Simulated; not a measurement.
The system is CrB2.

```
CELL_PARAMETERS angstrom
2.97000 0.00000 0.00000
-1.48500 2.57210 0.00000
0.00000 0.00000 3.07000
ATOMIC_POSITIONS crystal
Cr 0.00000 0.00000 0.00000
B 0.66667 0.33333 0.50000
B 0.33333 0.66667 0.50000
```

Alike in all runs: program unnamed; functional PBE; potentials or basis built-in PAW; cutoff 420 eV (not typed: the program's choice for these potentials); k mesh 10 × 10 × 9; occupations fermi-dirac, width 0.05 eV.

The same cell was started in several ways:

```tsv
start	free energy over the lowest (meV/atom)	net moment (μB)	site or absolute moments (μB)	gap
no spin polarisation	26.3	-	-	none (metal or under the smearing width)
collinear spin, random start of up to 2.77 μB	0.0	1.24	Cr +1.18; B -0.01	none (metal or under the smearing width)
collinear spin, ferromagnetic start of up to 3 μB	0.0	1.24	Cr +1.18; B -0.01	none (metal or under the smearing width)
collinear spin, ferromagnetic start of up to 4.5 μB	0.0	1.24	Cr +1.18; B -0.01	none (metal or under the smearing width)
```

Allowing spin polarisation gains 26 meV/atom. A still lower state may exist.

Caveats: a cell with one magnetic atom can't hold antiferromagnetic order, which such compounds often take (some runs); the moment fell far below its start of 4.5 μB, so a state of higher moment may lie lower in energy (some runs).

Timing: 4 timed runs behind this (PBE single point; inputs of 3 atoms) took 0.69 to 3 s of wall time each, on 2 threads of Arm Neoverse V2. Launch command: `dft run input.yaml --threads 2 --pin off --max-ram 5632MiB --backend cpu --events-out ev --progress --plain --runs-dir out`. The hosts were shared, and the program was a development build.
